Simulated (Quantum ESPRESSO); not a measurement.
# YbSi2 (P6/mmm) in Quantum ESPRESSO: single point with PBEsol

Aim: the single point of YbSi2 with PBEsol.

Program: Quantum ESPRESSO 7.5. These are calculated values, not measurements. Logs are shortened: lines on timing, memory, paths and dates and some standing lists are left out, and cuts for length are marked.

### 1 Starting point

The structure is hexagonal, space group P6/mmm (No. 191). Conventional cell: a = 3.771 Å, b = 3.771 Å, c = 4.098 Å, α = 90.00°, β = 90.00°, γ = 120.00°. Yb (site symmetry 6/mmm) is surrounded by 12 Si at 2.99 Å. Si (site symmetry -6m2) is surrounded by 3 Si at 2.18 Å.

### 2 Single point, PBEsol, collinear spin, ferromagnetic start

run.py

```python
import numpy as np
from ase.calculators.espresso import Espresso, EspressoProfile
from ase.io import read

atoms = read('YbSi2.cif')
atoms.set_initial_magnetic_moments([1.0, 0.0, 0.0])

input_data = {
    'control': {'calculation': 'scf', 'prefix': 'pwscf', 'outdir': './tmp', 'tprnfor': True, 'tstress': True, 'disk_io': 'nowf'},
    'system': {'ecutwfc': 55.0, 'ecutrho': 440.0, 'nbnd': 27, 'input_dft': 'pbesol', 'occupations': 'smearing', 'smearing': 'fd', 'degauss': 0.00367493, 'nspin': 2},
    'electrons': {'conv_thr': 6e-10, 'electron_maxstep': 120, 'mixing_beta': 0.3},
}
pseudopotentials = {'Yb': 'Yb.paw.z_24.atompaw.wentzcovitch.v1.2.upf', 'Si': 'Si.pbe-n-rrkjus_psl.1.0.0.UPF'}
profile = EspressoProfile(command='mpirun -n 2 pw.x -nk 2', pseudo_dir='pseudo')
dft = Espresso(profile=profile, input_data=input_data, pseudopotentials=pseudopotentials, kpts=(8, 8, 7), koffset=(0, 0, 0))
atoms.calc = dft

print(f'energy {atoms.get_potential_energy():.8f} eV')
print('forces (eV/A)')
print(np.round(atoms.get_forces(), 6))
print('stress (eV/A^3, Voigt)')
print(np.round(atoms.get_stress(), 8))
print(f'Fermi level {dft.get_fermi_level():.4f} eV')
```

YbSi2.cif

```cif
data_YbSi2
_cell_length_a 3.77100000
_cell_length_b 3.77100000
_cell_length_c 4.09800000
_cell_angle_alpha 90.00000000
_cell_angle_beta 90.00000000
_cell_angle_gamma 120.00000000
_space_group_name_H-M_alt 'P1'
_space_group_name_Hall 'P 1'
_space_group_IT_number 1
loop_
_space_group_symop_operation_xyz
'x,y,z'
loop_
_atom_site_label
_atom_site_type_symbol
_atom_site_symmetry_multiplicity
_atom_site_Wyckoff_symbol
_atom_site_fract_x
_atom_site_fract_y
_atom_site_fract_z
_atom_site_occupancy
Yb1 Yb 1 a 0.0000000000 0.0000000000 0.0000000000 1
Si1 Si 1 a 0.6666666667 0.3333333333 0.5000000000 1
Si2 Si 1 a 0.3333333333 0.6666666667 0.5000000000 1
```

Potentials or basis: SSSP 1.3 efficiency PBE.

On the command line:

```
> OMP_NUM_THREADS=1 python run.py
```

Standard output:

```text
energy -13948.94529025 eV
forces (eV/A)
[[ 0. -0.  0.]
 [-0. -0.  0.]
 [ 0.  0. -0.]]
stress (eV/A^3, Voigt)
[-0.11788593 -0.11788593  0.02708932  0.         -0.         -0.        ]
Fermi level 14.3099 eV
```

espresso.pwi:

```text
&CONTROL
   calculation      = 'scf'
   tstress          = .true.
   tprnfor          = .true.
   outdir           = './tmp'
   prefix           = 'pwscf'
   disk_io          = 'nowf'
   pseudo_dir       = 'pseudo'
/
&SYSTEM
   nbnd             = 27
   ecutwfc          = 55.0
   ecutrho          = 440.0
   occupations      = 'smearing'
   degauss          = 0.00367493
   smearing         = 'fd'
   nspin            = 2
   input_dft        = 'pbesol'
   starting_magnetization(1) = 1.0
   starting_magnetization(2) = 0.0
   ntyp             = 2
   nat              = 3
   ibrav            = 0
/
&ELECTRONS
   electron_maxstep = 120
   conv_thr         = 6e-10
   mixing_beta      = 0.3
/
&IONS
/
&CELL
/
&FCP
/
&RISM
/
ATOMIC_SPECIES
Yb  173.054 Yb.paw.z_24.atompaw.wentzcovitch.v1.2.upf
Si  28.085 Si.pbe-n-rrkjus_psl.1.0.0.UPF

K_POINTS automatic
8 8 7  0 0 0

CELL_PARAMETERS angstrom
3.77100000000000 0.00000000000000 0.00000000000000
-1.88550000000000 3.26578179767112 0.00000000000000
0.00000000000000 0.00000000000000 4.09800000000000

ATOMIC_POSITIONS angstrom
Yb  0.0000000000 0.0000000000 0.0000000000  
Si  1.8855000002 1.0885939324 2.0490000000  
Si  -0.0000000002 2.1771878652 2.0490000000
```

espresso.pwo:

```text
This program is part of the open-source Quantum ESPRESSO suite
     for quantum simulation of materials; please cite
         "P. Giannozzi et al., J. Phys.:Condens. Matter 21 395502 (2009);
         "P. Giannozzi et al., J. Phys.:Condens. Matter 29 465901 (2017);
         "P. Giannozzi et al., J. Chem. Phys. 152 154105 (2020);
     in publications or presentations arising from this work. More details at

Warning: card &CELL ignored
Warning: card &FCP ignored
Warning: card &RISM ignored

     file Yb.paw.z_24.atompaw.wentzcovitch.v1.2.upf: wavefunction(s)  6S 0P 5D 0D 4F 0F renormalized

     IMPORTANT: XC functional enforced from input :
     Exchange-correlation= PBESOL
                           (   1   4  10   8   0   0   0)
     Any further DFT definition will be discarded
     Please, verify this is what you really want

     Message from routine setup:
     using ibrav=0 with symmetry is DISCOURAGED, use correct ibrav instead

     K-points division:     npool     =       2
     Subspace diagonalization in iterative solution of the eigenvalue problem:
     a serial algorithm will be used

     G-vector sticks info
     --------------------
     sticks:   dense  smooth     PW     G-vecs:    dense   smooth      PW
     Sum        1531     769    223                52977    18829    3025

     Using Slab Decomposition

     bravais-lattice index     =            0
     lattice parameter (alat)  =       7.1262  a.u.
     unit-cell volume          =     340.5746 (a.u.)^3
     number of atoms/cell      =            3
     number of atomic types    =            2
     number of electrons       =        32.00
     number of Kohn-Sham states=           27
     kinetic-energy cutoff     =      55.0000  Ry
     charge density cutoff     =     440.0000  Ry
     scf convergence threshold =      6.0E-10
     mixing beta               =       0.3000
     number of iterations used =            8  plain     mixing
     Exchange-correlation= PBESOL
                           (   1   4  10   8   0   0   0)

     celldm(1)=   7.126157  celldm(2)=   0.000000  celldm(3)=   0.000000
     celldm(4)=   0.000000  celldm(5)=   0.000000  celldm(6)=   0.000000

     crystal axes: (cart. coord. in units of alat)
               a(1) = (   1.000000   0.000000   0.000000 )
               a(2) = (  -0.500000   0.866025   0.000000 )
               a(3) = (   0.000000   0.000000   1.086714 )

     reciprocal axes: (cart. coord. in units 2 pi/alat)
               b(1) = (  1.000000  0.577350 -0.000000 )
               b(2) = (  0.000000  1.154701  0.000000 )
               b(3) = (  0.000000 -0.000000  0.920205 )

     PseudoPot. # 1 for Yb read from file:
     Yb.paw.z_24.atompaw.wentzcovitch.v1.2.upf
     Pseudo is Projector augmented-wave + core cor, Zval = 24.0
     Generated using ATOMPAW code
     Shape of augmentation charge: BESSEL
     Using radial grid of 1117 points,  8 beta functions with:
                l(1) =   0
                l(2) =   0
                l(3) =   1
                l(4) =   1
                l(5) =   2
                l(6) =   2
                l(7) =   3
                l(8) =   3
     Q(r) pseudized with 0 coefficients

     PseudoPot. # 2 for Si read from file:
     Si.pbe-n-rrkjus_psl.1.0.0.UPF
     Pseudo is Ultrasoft + core correction, Zval =  4.0
     Generated using "atomic" code by A. Dal Corso  v.5.1
     Using radial grid of 1141 points,  6 beta functions with:
                l(1) =   0
                l(2) =   0
                l(3) =   1
                l(4) =   1
                l(5) =   2
                l(6) =   2
     Q(r) pseudized with 0 coefficients

     atomic species   valence    mass     pseudopotential
     Yb               24.00   173.05400     Yb( 1.00)
     Si                4.00    28.08500     Si( 1.00)

     Starting magnetic structure
     atomic species   magnetization
     Yb              0.042
     Si              0.000

     24 Sym. Ops., with inversion, found

   Cartesian axes

     site n.     atom                  positions (alat units)
         1        Yb     tau(   1) = (   0.0000000   0.0000000   0.0000000  )
         2        Si     tau(   2) = (   0.5000000   0.2886751   0.5433572  )
         3        Si     tau(   3) = (  -0.0000000   0.5773503   0.5433572  )

     number of k points=    40  Fermi-Dirac smearing, width (Ry)=  0.0037
                       cart. coord. in units 2pi/alat
        k(    1) = (   0.0000000   0.0000000   0.0000000), wk =   0.0022321
        k(    2) = (   0.0000000   0.0000000   0.1314579), wk =   0.0044643
        k(    3) = (   0.0000000   0.0000000   0.2629157), wk =   0.0044643
        k(    4) = (   0.0000000   0.0000000   0.3943736), wk =   0.0044643
        k(    5) = (   0.0000000   0.1443376   0.0000000), wk =   0.0133929
        k(    6) = (   0.0000000   0.1443376   0.1314579), wk =   0.0267857
[... 32 lines left out ...]
        k(   39) = (   0.2500000   0.5773503   0.2629157), wk =   0.0267857
        k(   40) = (   0.2500000   0.5773503   0.3943736), wk =   0.0267857

     Dense  grid:    52977 G-vectors     FFT dimensions: (  48,  48,  54)

     Smooth grid:    18829 G-vectors     FFT dimensions: (  36,  36,  40)

     Generating pointlists ...
     new r_m :   0.3270 (alat units)  2.3305 (a.u.) for type    1
     new r_m :   0.2382 (alat units)  1.6971 (a.u.) for type    2

     Initial potential from superposition of free atoms

     starting charge      31.9949, renormalised to      32.0000
     Starting wfcs are   40 randomized atomic wfcs
     Checking if some PAW data can be deallocated...

     Self-consistent Calculation

     iteration #  1     ecut=    55.00 Ry     beta= 0.30
     Davidson diagonalization with overlap
     ethr =  1.00E-02,  avg # of iterations =  7.1

     Threshold (ethr) on eigenvalues was too large:
     Diagonalizing with lowered threshold

     Davidson diagonalization with overlap
     ethr =  8.66E-04,  avg # of iterations =  1.5

     total energy              =   -1025.07842888 Ry
     estimated scf accuracy    <       0.27597948 Ry

     total magnetization       =     0.05 Bohr mag/cell
     absolute magnetization    =     0.06 Bohr mag/cell

     iteration #  2     ecut=    55.00 Ry     beta= 0.30
     Davidson diagonalization with overlap
     ethr =  8.62E-04,  avg # of iterations =  2.8
[... 31 lines left out ...]
     total energy              =   -1025.22830803 Ry
     estimated scf accuracy    <       0.00075820 Ry

     total magnetization       =     0.03 Bohr mag/cell
     absolute magnetization    =     0.07 Bohr mag/cell

     iteration #  6     ecut=    55.00 Ry     beta= 0.30
     Davidson diagonalization with overlap
     c_bands:  2 eigenvalues not converged
     ethr =  2.37E-06,  avg # of iterations =  8.8

     total energy              =   -1025.22850512 Ry
     estimated scf accuracy    <       0.00047308 Ry

     total magnetization       =     0.02 Bohr mag/cell
     absolute magnetization    =     0.05 Bohr mag/cell

     iteration #  7     ecut=    55.00 Ry     beta= 0.30
     Davidson diagonalization with overlap
     ethr =  1.48E-06,  avg # of iterations =  1.7
[... 84 lines left out ...]
     total magnetization       =    -0.00 Bohr mag/cell
     absolute magnetization    =     0.00 Bohr mag/cell

     iteration # 16     ecut=    55.00 Ry     beta= 0.30
     Davidson diagonalization with overlap
     ethr =  5.44E-12,  avg # of iterations =  2.4

     Magnetic moment per site  (integrated on atomic sphere of radius R)
     atom   1 (R=0.327)  charge= 22.0940  magn= -0.0000
     atom   2 (R=0.238)  charge=  1.5693  magn=  0.0000
     atom   3 (R=0.238)  charge=  1.5693  magn=  0.0000

     End of self-consistent calculation

 ------ SPIN UP ------------

          k = 0.0000 0.0000 0.0000 (  2365 PWs)   bands (ev):

   -37.4060  -9.7807  -9.5101  -9.5101   1.0463  11.1005  11.1210  11.1210
    12.6122  13.3763  13.4163  13.4163  13.5396  13.5396  13.7515  13.7842
    15.3609  15.9550  15.9550  18.2671  18.2671  18.9275  19.0567  19.0567
    20.7745  22.2228  22.2228

          k = 0.0000 0.0000 0.1315 (  2370 PWs)   bands (ev):

   -37.4057  -9.8081  -9.5083  -9.5083   1.2132   9.9774  11.1989  11.1989
    13.3407  13.4123  13.4280  13.4280  13.5674  13.5674  13.7842  14.1783
    15.3284  15.3284  15.4372  18.2154  18.2154  19.2668  19.2668  19.5450
    20.3153  23.3115  23.3115
[... 260 lines left out ...]
          k = 0.2500 0.5774 0.3944 (  2353 PWs)   bands (ev):

   -37.3945  -9.8245  -9.7086  -9.6400   4.3358   5.2932   8.5821  11.3116
    11.5138  13.5444  13.5719  13.5880  13.5920  13.6044  13.6342  13.7537
    15.7758  17.2344  18.9631  19.5704  19.9124  20.0483  20.3763  21.4786
    22.0379  25.9597  26.0062

 ------ SPIN DOWN ----------

          k = 0.0000 0.0000 0.0000 (  2365 PWs)   bands (ev):

   -37.4060  -9.7807  -9.5101  -9.5101   1.0462  11.1005  11.1210  11.1210
    12.6122  13.3763  13.4163  13.4163  13.5396  13.5396  13.7515  13.7842
    15.3609  15.9550  15.9550  18.2671  18.2671  18.9275  19.0567  19.0567
    20.7745  22.2228  22.2228

          k = 0.0000 0.0000 0.1315 (  2370 PWs)   bands (ev):

   -37.4057  -9.8081  -9.5083  -9.5083   1.2132   9.9773  11.1989  11.1989
    13.3406  13.4123  13.4280  13.4280  13.5674  13.5674  13.7842  14.1783
    15.3284  15.3284  15.4372  18.2154  18.2154  19.2668  19.2668  19.5450
    20.3153  23.3115  23.3115
[... 260 lines left out ...]
          k = 0.2500 0.5774 0.3944 (  2353 PWs)   bands (ev):

   -37.3945  -9.8245  -9.7086  -9.6400   4.3358   5.2932   8.5821  11.3116
    11.5138  13.5444  13.5719  13.5880  13.5920  13.6044  13.6342  13.7537
    15.7758  17.2344  18.9631  19.5704  19.9124  20.0483  20.3763  21.4786
    22.0379  25.9597  26.0062

     the Fermi energy is    14.3099 ev

!    total energy              =   -1025.22865865 Ry
     estimated scf accuracy    <          4.8E-10 Ry
     smearing contrib. (-TS)   =      -0.00067189 Ry
     internal energy E=F+TS    =   -1025.22798676 Ry

     The total energy is F=E-TS. E is the sum of the following terms:
     one-electron contribution =    -388.13732469 Ry
     hartree contribution      =     181.35651354 Ry
     xc contribution           =     -50.58095196 Ry
     ewald contribution        =    -289.36413967 Ry
     one-center paw contrib.   =    -478.50208398 Ry

     total magnetization       =    -0.00 Bohr mag/cell
     absolute magnetization    =     0.00 Bohr mag/cell

     convergence has been achieved in  16 iterations

     Forces acting on atoms (cartesian axes, Ry/au):

     atom    1 type  1   force =     0.00000000   -0.00000000    0.00000000
     atom    2 type  2   force =    -0.00000000   -0.00000000    0.00000000
     atom    3 type  2   force =     0.00000000    0.00000000   -0.00000000

     Total force =     0.000000     Total SCF correction =     0.000000

     Computing stress (Cartesian axis) and pressure

          total   stress  (Ry/bohr**3)                   (kbar)     P=      111.45
   0.00128394   0.00000000   0.00000000          188.87        0.00        0.00
   0.00000000   0.00128394  -0.00000000            0.00      188.87       -0.00
   0.00000000   0.00000000  -0.00029504            0.00        0.00      -43.40

=------------------------------------------------------------------------------=
   JOB DONE.
=------------------------------------------------------------------------------=
```

Wall time 2.3 min (2 MPI ranks of Arm Neoverse V1, shared host); peak memory 0.72 GiB.

Results:

- Free energy: -13948.9465 eV
- Pressure: 11.1 GPa
- Band gap on the k mesh: none (metal or under the smearing width)
- Net moment: 0.00 μB per cell
- Absolute moment: 0.00 μB per cell
- Valence electrons inside the program's atomic spheres: Yb 22.09; Si 1.57

Stress tensor (GPa, compression positive):
```
18.89  0.00  0.00
 0.00 18.89  0.00
 0.00  0.00 -4.34
```

Caveat: the potentials were made for another functional, which shifts forces and pressure; spin-orbit coupling is left out, which moves the levels of the heavy elements; without U or exact exchange the f levels are misplaced, which can close gaps and shift moments and volumes. The state reached can hang on the start; a lower one may exist.

### 3 For comparison

An earlier run on the cell as given: functional PBEsol; potentials or basis SSSP 1.3 efficiency PBE; cutoff 748 eV; density cutoff 5987 eV; k mesh 8 × 8 × 7; occupations fermi-dirac, width 0.05 eV; collinear spin, ferromagnetic start; starting moments [1.0, 0.0, 0.0] μB.

- Pressure: 11.1 GPa
- Band gap on the k mesh: none (metal or under the smearing width)
- Net moment: 0.00 μB per cell
- Absolute moment: 0.00 μB per cell
- Valence electrons inside the program's atomic spheres: Yb 22.09; Si 1.57
